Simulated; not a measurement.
Level of theory: DFT, r²SCAN, scalar-relativistic, no spin polarisation; plane waves to 500 eV with PAW datasets, 6×4×4 k-mesh, Gaussian smearing of 0.05 eV; PAW files: the program's generated set soft_2.

A compound XAs2 has these computed properties.

```yaml
Space_group: P2_1/c (No. 14)
Conventional_cell: a = 4.260 Å, b = 6.979 Å, c = 10.725 Å, α = 90.00°, β = 106.58°, γ = 90.00°
Volume: 25.47 Å³/atom
Band_gap: 0.32 eV
Smallest_direct_gap: 0.99 eV
f_electrons_orthogonalised_atomic_orbitals: X 0.20
Bulk_modulus_Birch–Murnaghan: 65 GPa
Pressure_derivative_B0′: 4.4
```

Sites: As on 4e, As on 4e, X on 4e.

Q: Which element is X?
A. La
B. Ba
C. Ce
D. Cs

A: A. X is La, so the compound is LaAs2.

The chain of runs began from a structure of the Materials Project database, expanded in volume; all values here are this work's own. Such entries can be computed or ordered models and not known phases.

Scalar-relativistic only: spin–orbit splittings of the heavy atoms' levels are missing.

Timing: 6 of the runs behind this (inputs of 12 atoms) needed 3.3 to 4.1 min of wall time each (median 3.7 min), on 4 threads of Arm Neoverse V1 or Intel Xeon Platinum 8259CL (Skylake/Cascade Lake). The hosts were shared with other jobs. The program was a development build.
